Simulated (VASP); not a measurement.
The system is CSO.

```
C S O
1.0
     3.29399    1.90179    2.02352
    -3.29399    1.90179    2.02352
     0.00000   -3.80357    2.02352
C S O
1 1 1
Direct
  0.79770 0.79770 0.79770
  0.54100 0.54100 0.54100
  0.99149 0.99149 0.99149
```

The cell comes from a database or a generator and needn't be the stable form of this composition.

```yaml
Program: VASP 6.6.1
Task: relaxation of cell and atoms
Functional: optB86b-vdW
Potentials_or_basis: VASP PAW PBE potentials, release 64 (C, S, O)
Cutoff: 600 eV
k_mesh: 9 × 9 × 7
Occupations: gaussian, width 0.03 eV
Spin: no spin polarisation
```

At the start: pressure -0.6 GPa; volume 25.35 Å³/atom.

Problem. How do energy, volume and symmetry change on relaxing?

Solution. Over 21 steps the energy falls by 17.5 meV/atom and the volume is 20.28 Å³/atom (-20.0 %); space group R3m (No. 160, to 0.05 Å).

The path:
| step | energy change (eV) | largest force (eV/Å) | pressure (GPa) | volume (Å³) |
| --- | --- | --- | --- | --- |
| 1 | 0.0000 | 0.1409 | -0.63 | 76.06 |
| 2 | -0.0031 | 0.7894 | -0.52 | 74.97 |
| 3 | -0.0031 | 0.7504 | -0.52 | 75.02 |
| 4 | -0.0038 | 0.7433 | -0.57 | 74.88 |
| 5 | -0.0060 | 0.7161 | -0.66 | 74.46 |
| 6 | -0.0100 | 0.6656 | -0.85 | 73.64 |
| 7 | -0.0168 | 0.5682 | -1.24 | 72.00 |
| 8 | -0.0251 | 0.8131 | -2.02 | 68.79 |
| 9 | -0.0180 | 1.4139 | -3.46 | 62.63 |
| 10 | -0.0268 | 0.9389 | -2.32 | 67.35 |
| 11 | -0.0296 | 0.8982 | -2.22 | 66.86 |
| 12 | -0.0371 | 0.7761 | -1.92 | 65.39 |
| 13 | -0.0477 | 0.5242 | -1.20 | 62.52 |
| 14 | -0.0459 | 0.1233 | 0.74 | 57.04 |
| 15 | -0.0512 | 0.3028 | -0.47 | 60.24 |
| 16 | -0.0513 | 0.2817 | -0.42 | 60.02 |
| 17 | -0.0510 | 0.2102 | -0.14 | 59.29 |
| 18 | -0.0513 | 0.2690 | -0.35 | 59.88 |
| 19 | -0.0518 | 0.1952 | -0.26 | 60.15 |
| 20 | -0.0524 | 0.0137 | -0.02 | 60.82 |
| 21 | -0.0524 | 0.0091 | -0.01 | 60.84 |

Final structure:
```
CELL_PARAMETERS angstrom
3.00797 1.73665 1.94105
-3.00797 1.73665 1.94105
0.00000 -3.47330 1.94105
ATOMIC_POSITIONS crystal
C 0.79863 0.79863 0.79863
S 0.53088 0.53088 0.53088
O 0.00068 0.00068 0.00068
```

Caveat: the standard files for N, O and F lose accuracy on very short bonds; the volume moved by over 15 % at a fixed basis, so the end points are rough; the PAW data sets were made with another functional, which shifts forces and pressure a little.

Cost: the optB86b-vdW cell relaxation behind this (3 atoms in its input) took 18 min (wall time) on one MPI rank of Intel Xeon 6975P-C (Granite Rapids). Command: `mpirun -np 1 vasp_std > vasp.out`. The host was shared with other jobs, which can slow a run.
